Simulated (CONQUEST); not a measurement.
# TlF (Fmmm) in CONQUEST: reference runs

Reference runs on TlF: the cell as given and a disturbed copy.

All numbers are computed with CONQUEST 1.3; they aren't measurements. Logs are shortened: lines on timing, memory, paths and dates and some standing lists are left out, and cuts for length are marked.

**1. The structure**

The structure is orthorhombic, space group Fmmm (No. 69). Conventional cell: a = 5.180 Å, b = 5.495 Å, c = 6.080 Å, α = 90.00°, β = 90.00°, γ = 90.00°. Around Tl (site symmetry mmm) lie 4 F at 2.59 to 2.75 Å. F (site symmetry mmm) is surrounded by 4 Tl at 2.59 to 2.75 Å.

**2. Single point, PBE**

Input file Conquest_input:

```
IO.Title TlF
IO.Coordinates coords.dat
IO.FractionalAtomicCoords T
IO.Iprint 2
IO.Iprint_init 1
General.NumberOfSpecies 2
General.PseudopotentialType hamann
AtomMove.TypeOfRun static
AtomMove.FullStress T
Grid.GridCutoff 150
DM.SolutionMethod diagon
Diag.MPMesh T
Diag.GammaCentred T
Diag.MPMeshX 5
Diag.MPMeshY 5
Diag.MPMeshZ 5
Diag.kT 0.00183747
minE.SCTolerance 1e-6
SC.MaxIters 100
IO.AtomChargeOutput T
IO.DumpChargeDensity T
IO.DumpTotPot T
%block ChemicalSpeciesLabel
1 204.380 Tl
2 19.000 F
%endblock
```

Input file coords.dat:

```
    9.7887813256     0.0000000000     0.0000000000
    0.0000000000    10.3840450548     0.0000000000
    0.0000000000     0.0000000000    11.4895348377
8
  0.0000000000   0.0000000000   0.0000000000 1 T T T
  0.0000000000   0.5000000000   0.5000000000 1 T T T
  0.5000000000   0.0000000000   0.5000000000 1 T T T
  0.5000000000   0.5000000000   0.0000000000 1 T T T
  0.0000000000   0.0000000000   0.5000000000 2 T T T
  0.0000000000   0.5000000000   0.0000000000 2 T T T
  0.5000000000   0.0000000000   0.0000000000 2 T T T
  0.5000000000   0.5000000000   0.5000000000 2 T T T
```

Potentials or basis: PseudoDojo NC PBE, DZP, grid cutoff 150 Ha.

Run with:

```
Conquest
```

What it wrote:

```text
Simulation cell dimensions:     9.7888 a0 x    10.3840 a0 x    11.4895 a0

      Atomic coordinates (a0)
         Atom         X         Y         Z  Species
            1    0.0000    0.0000    0.0000        1
            2    0.0000    5.1920    5.7448        1
            3    4.8944    0.0000    5.7448        1
            4    4.8944    5.1920    0.0000        1
            5    0.0000    0.0000    5.7448        2
            6    0.0000    5.1920    0.0000        2
            7    4.8944    0.0000    0.0000        2
            8    4.8944    5.1920    5.7448        2

         Monkhorst-Pack mesh:   5 x   5 x   5 gamma-centred
        This calculation includes non-local pseudopotentials,
         with a maximum core radius of      8.39869461

    Job title: TlF
    Job to be run: static calculation

    Ground state search:
      Support functions represented with PAO basis
      1:1 PAO to SF mapping
      Non-spin-polarised electrons
      Solving for the K matrix using diagonalisation
      Using Fermi-Dirac smearing

    Integration grid size:     60 x   60 x   64

    Integration grid spacing:  0.163 a0 x 0.173 a0 x 0.180 a0

    Number of species:  2
    --------------------------------------------------------
    |   #  mass (au)  Charge (e)  SF Rad (a0)  NSF  Label  |
    --------------------------------------------------------
    |   1    204.380      13.000        8.617   18  Tl     |
    |   2     19.000       7.000        4.668   13  F      |
    --------------------------------------------------------
          SCF tolerance:                 0.00000100
          SCF iterations:               100

    The functional used will be GGA PBE96

           radial cut-off to be used is taken to be max PAO cut-off radius for this species:    8.398695

           greatest ang. mom. for making density from PAOs:  2

           radial cut-off to be used is taken to be max PAO cut-off radius for this species:    4.420713

           greatest ang. mom. for making density from PAOs:  2
    Minimum blocs/proc is     3600. Maximum blocs/proc is     3600
    set_atom_dens: In set_atomic_density, electrons :      80.000000000000
 matrix_size & matrix_size_padH =          124         124

    Screened ion int: energy:    -266.760241979246 Ha

    new_SC_potl: Starting.  Tolerance:  0.10000E-05

    PulayMixSC: Starting Pulay mixing, A_up =  0.500 A_dn =  0.500
    PulayMixSC: Spin non-polarised calculation.
          Harris-Foulkes Energy            :      -342.091825114019741 Ha
          (TS=0 as O(N) or entropic contribution is negligible)
          DFT Total Energy                 :      -341.690430901698448 Ha
          Total number of electrons        :        79.999999999993733
    PulayMixSC: Pulay iteration     1 residual:              0.33779E-02
          Harris-Foulkes Energy            :      -341.982187243945418 Ha
          (TS=0 as O(N) or entropic contribution is negligible)
          DFT Total Energy                 :      -341.841094228812153 Ha
          Total number of electrons        :        80.000029905406905
    PulayMixSC: Pulay iteration     2 residual:              0.30941E-02
          Harris-Foulkes Energy            :      -341.943631847747838 Ha
          (TS=0 as O(N) or entropic contribution is negligible)
          DFT Total Energy                 :      -341.941599675855059 Ha
          Total number of electrons        :        80.000036613381852
    PulayMixSC: Pulay iteration     3 residual:              0.67330E-03
          Harris-Foulkes Energy            :      -341.943007918564149 Ha
          (TS=0 as O(N) or entropic contribution is negligible)
          DFT Total Energy                 :      -341.939764892791686 Ha
          Total number of electrons        :        80.000054324609835
    PulayMixSC: Pulay iteration     4 residual:              0.37047E-03
          Harris-Foulkes Energy            :      -341.942066156874830 Ha
          (TS=0 as O(N) or entropic contribution is negligible)
          DFT Total Energy                 :      -341.942048836412710 Ha
          Total number of electrons        :        80.000053664022360
    PulayMixSC: Pulay iteration     5 residual:              0.27772E-04
          Harris-Foulkes Energy            :      -341.942066339086352 Ha
          (TS=0 as O(N) or entropic contribution is negligible)
          DFT Total Energy                 :      -341.942055382763044 Ha
          Total number of electrons        :        80.000054222763140
    PulayMixSC: Pulay iteration     6 residual:              0.19376E-04
          Harris-Foulkes Energy            :      -341.942063045659836 Ha
          (TS=0 as O(N) or entropic contribution is negligible)
          DFT Total Energy                 :      -341.942062825079688 Ha
          Total number of electrons        :        80.000054051723282
    PulayMixSC: Pulay iteration     7 residual:              0.26112E-05
          Harris-Foulkes Energy            :      -341.942062976760667 Ha
          (TS=0 as O(N) or entropic contribution is negligible)
          DFT Total Energy                 :      -341.942062976796990 Ha
          Total number of electrons        :        80.000054002167232
    PulayMixSC: Pulay iteration     8 residual:              0.64750E-07
    PulayMixSC: Reached SCF tolerance of  0.64750E-07 after      8 iterations
      | Number of electrons      =        80.000054
      |* band energy as 2Tr[K.H] =       -41.021300810849233 Ha
      |  screened ion-ion energy =      -266.760241979246473 Ha
      |  Ha correction           =        -1.487494390980575 Ha
      |  XC correction           =       -32.673025822587476 Ha
      |* Harris-Foulkes energy   =      -341.942062976760667 Ha
      |* DFT total energy        =      -341.942062976796990 Ha
      |  estimated accuracy      =         0.000000000036323 Ha

    force: Forces on atoms (Ha/a0)
    force:  Atom   X              Y              Z
    force:     1   0.0000000000   0.0000000000  -0.0000000000
    force:     2   0.0000000000  -0.0000000000  -0.0000000000
    force:     3   0.0000000000  -0.0000000000   0.0000000000
    force:     4   0.0000000000  -0.0000000000   0.0000000000
    force:     5   0.0000000000   0.0000000000  -0.0000000000
    force:     6   0.0000000000  -0.0000000000   0.0000000000
    force:     7   0.0000000000   0.0000000000   0.0000000000
    force:     8   0.0000000000   0.0000000000  -0.0000000000

    force: Maximum force :        0.00000000(Ha/a0) on atom         1 in z direction
    force: Force Residual:        0.00000000 Ha/a0
    force: Total stress:         -7.74763095     0.00000000    -0.00000000 GPa
                             0.00000000    -3.18936422     0.00000000
                            -0.00000000     0.00000000     0.56559074
    force: Average pressure:      3.45713481 GPa

    force: Finished force
    get_E_and_F: Change in energy during last step of electronic optimisation:  0.68899E-07

    BIBLIOGRAPHY: Please consider citing the following references in the conquest.bib file

    CONQUEST:         Bowler2002pt, Miyazaki2004, Nakata2020
    Basis:            Bowler2019
    DM:               Bowler:2006xr
    Pseudopotentials: Hamann2013, Bowler2019
    XC functional:    Perdew1996
```

Run time: 1.9 min. Hardware: 1 thread of AMD EPYC 7R13 (Zen 3), shared host; peak memory 1.6 GiB.

Results:

| Property | Result |
| --- | --- |
| Free energy | -9304.7175 eV |
| Pressure | 3.5 GPa |
| Band gap on the k mesh | 2.44 eV |
| Mulliken charges | Tl +0.49; F -0.49 e |

Caveat: Mulliken charges move with the basis; the box holds several primitive cells, so bands are folded and the points are those of the box's own zone; spin-orbit coupling is left out, which as a rule narrows the gap of such compounds by several tenths of an eV; an odd mesh through Γ misses points on the zone boundary, where band edges often lie; the basis of atomic orbitals isn't converged, which shifts pressures, moduli and gaps.

**3. Single point, PBE (atoms moved at random, drawn with an rms of 0.05 Å)**

Conquest_input: that of step 2 with these lines changed.

```diff
@@ -20,4 +20,2 @@
 IO.AtomChargeOutput T
-IO.DumpChargeDensity T
-IO.DumpTotPot T
 %block ChemicalSpeciesLabel
```

Input file coords.dat:

```
    9.7887813256     0.0000000000     0.0000000000
    0.0000000000    10.3840450548     0.0000000000
    0.0000000000     0.0000000000    11.4895348377
8
  0.0044695000   0.4876475000   0.4984460000 1 T T T
  0.0044695000   0.9876475000   0.9984460000 1 T T T
  0.5044695000   0.4876475000   0.9984460000 1 T T T
  0.5044695000   0.9876475000   0.4984460000 1 T T T
  0.4990890000   0.4940870000   0.5046890000 2 T T T
  0.4990890000   0.9940870000   0.0046890000 2 T T T
  0.9990890000   0.4940870000   0.0046890000 2 T T T
  0.9990890000   0.9940870000   0.5046890000 2 T T T
```

Potentials or basis: PseudoDojo NC PBE, DZP, grid cutoff 150 Ha.

Run with:

```
Conquest
```

What it wrote:

```text
Simulation cell dimensions:     9.7888 a0 x    10.3840 a0 x    11.4895 a0

      Atomic coordinates (a0)
         Atom         X         Y         Z  Species
            1    0.0438    5.0638    5.7269        1
            2    0.0438   10.2558   11.4717        1
            3    4.9381    5.0638   11.4717        1
            4    4.9381   10.2558    5.7269        1
            5    4.8855    5.1306    5.7986        2
            6    4.8855   10.3226    0.0539        2
            7    9.7799    5.1306    0.0539        2
            8    9.7799   10.3226    5.7986        2

         Monkhorst-Pack mesh:   5 x   5 x   5 gamma-centred
        This calculation includes non-local pseudopotentials,
         with a maximum core radius of      8.39869461

    Job title: TlF
    Job to be run: static calculation

[... 5 lines left out ...]
      Using Fermi-Dirac smearing

    Integration grid size:     60 x   60 x   64

    Integration grid spacing:  0.163 a0 x 0.173 a0 x 0.180 a0

    Number of species:  2
    --------------------------------------------------------
    |   #  mass (au)  Charge (e)  SF Rad (a0)  NSF  Label  |
    --------------------------------------------------------
    |   1    204.380      13.000        8.617   18  Tl     |
    |   2     19.000       7.000        4.668   13  F      |
    --------------------------------------------------------
          SCF tolerance:                 0.00000100
          SCF iterations:               100

    The functional used will be GGA PBE96

           radial cut-off to be used is taken to be max PAO cut-off radius for this species:    8.398695

           greatest ang. mom. for making density from PAOs:  2

           radial cut-off to be used is taken to be max PAO cut-off radius for this species:    4.420713

           greatest ang. mom. for making density from PAOs:  2
    Minimum blocs/proc is     3600. Maximum blocs/proc is     3600
    set_atom_dens: In set_atomic_density, electrons :      80.000000000000
 matrix_size & matrix_size_padH =          124         124

    Screened ion int: energy:    -266.757965564390 Ha

    new_SC_potl: Starting.  Tolerance:  0.10000E-05

    PulayMixSC: Starting Pulay mixing, A_up =  0.500 A_dn =  0.500
    PulayMixSC: Spin non-polarised calculation.
          Harris-Foulkes Energy            :      -342.091607028683484 Ha
          (TS=0 as O(N) or entropic contribution is negligible)
          DFT Total Energy                 :      -341.690605683040928 Ha
          Total number of electrons        :        80.000000000000327
    PulayMixSC: Pulay iteration     1 residual:              0.33771E-02
          Harris-Foulkes Energy            :      -341.982063882485704 Ha
          (TS=0 as O(N) or entropic contribution is negligible)
          DFT Total Energy                 :      -341.841185589396446 Ha
          Total number of electrons        :        80.000029916834634
    PulayMixSC: Pulay iteration     2 residual:              0.30918E-02
          Harris-Foulkes Energy            :      -341.943559133533256 Ha
          (TS=0 as O(N) or entropic contribution is negligible)
          DFT Total Energy                 :      -341.941533417310779 Ha
          Total number of electrons        :        80.000036611634741
    PulayMixSC: Pulay iteration     3 residual:              0.67256E-03
          Harris-Foulkes Energy            :      -341.942935998115274 Ha
          (TS=0 as O(N) or entropic contribution is negligible)
          DFT Total Energy                 :      -341.939706865651544 Ha
          Total number of electrons        :        80.000053491152244
    PulayMixSC: Pulay iteration     4 residual:              0.37009E-03
          Harris-Foulkes Energy            :      -341.941998273291745 Ha
          (TS=0 as O(N) or entropic contribution is negligible)
          DFT Total Energy                 :      -341.941981178300125 Ha
          Total number of electrons        :        80.000052744046158
    PulayMixSC: Pulay iteration     5 residual:              0.27643E-04
          Harris-Foulkes Energy            :      -341.941998440508769 Ha
          (TS=0 as O(N) or entropic contribution is negligible)
          DFT Total Energy                 :      -341.941987728065044 Ha
          Total number of electrons        :        80.000053258955688
    PulayMixSC: Pulay iteration     6 residual:              0.19167E-04
          Harris-Foulkes Energy            :      -341.941995219860246 Ha
          (TS=0 as O(N) or entropic contribution is negligible)
          DFT Total Energy                 :      -341.941995001980217 Ha
          Total number of electrons        :        80.000053112476465
    PulayMixSC: Pulay iteration     7 residual:              0.25962E-05
          Harris-Foulkes Energy            :      -341.941995151744209 Ha
          (TS=0 as O(N) or entropic contribution is negligible)
          DFT Total Energy                 :      -341.941995151777633 Ha
          Total number of electrons        :        80.000053066121509
    PulayMixSC: Pulay iteration     8 residual:              0.65321E-07
    PulayMixSC: Reached SCF tolerance of  0.65321E-07 after      8 iterations
      | Number of electrons      =        80.000053
      |* band energy as 2Tr[K.H] =       -41.023942143913438 Ha
      |  screened ion-ion energy =      -266.757965564389792 Ha
      |  Ha correction           =        -1.487319655149054 Ha
      |  XC correction           =       -32.672767833695488 Ha
      |* Harris-Foulkes energy   =      -341.941995151744209 Ha
      |* DFT total energy        =      -341.941995151777633 Ha
      |  estimated accuracy      =         0.000000000033424 Ha

    force: Forces on atoms (Ha/a0)
    force:  Atom   X              Y              Z
    force:     1  -0.0001664473   0.0000962150  -0.0002665452
    force:     2  -0.0001664473   0.0000962150  -0.0002665452
    force:     3  -0.0001664473   0.0000962150  -0.0002665452
    force:     4  -0.0001664473   0.0000962150  -0.0002665452
    force:     5   0.0013627356  -0.0006814924   0.0002294698
    force:     6   0.0013627356  -0.0006814924   0.0002294698
    force:     7   0.0013627356  -0.0006814924   0.0002294698
    force:     8   0.0013627356  -0.0006814924   0.0002294698

    force: Maximum force :        0.00136274(Ha/a0) on atom         8 in x direction
    force: Force Residual:        0.00111403 Ha/a0
    force: Total stress:         -7.73893146     0.01652912     0.01930250 GPa
                             0.01652912    -3.16275309     0.04774359
                             0.01930250     0.04774359     0.48355355
    force: Average pressure:      3.47271033 GPa

    force: Finished force
    get_E_and_F: Change in energy during last step of electronic optimisation:  0.68116E-07

    BIBLIOGRAPHY: Please consider citing the following references in the conquest.bib file

    CONQUEST:         Bowler2002pt, Miyazaki2004, Nakata2020
    Basis:            Bowler2019
    DM:               Bowler:2006xr
    Pseudopotentials: Hamann2013, Bowler2019
    XC functional:    Perdew1996
```

Wall time 1.9 min (1 thread of AMD EPYC 7R13 (Zen 3), shared host); peak memory 1.6 GiB.

What came out:

| Property | Result |
| --- | --- |
| Pressure | 3.5 GPa |
| Band gap on the k mesh | 2.44 eV |
| Mulliken charges | Tl +0.49; F -0.49 e |

Caveat: Mulliken charges move with the basis; the box holds several primitive cells, so bands are folded and the points are those of the box's own zone; the real-space grid is too coarse here: the forces don't sum to zero and aren't listed, and the energy moves when atoms move against the grid; spin-orbit coupling is left out, which as a rule narrows the gap of such compounds by several tenths of an eV; an odd mesh through Γ misses points on the zone boundary, where band edges often lie; the basis of atomic orbitals isn't converged, which shifts pressures, moduli and gaps.
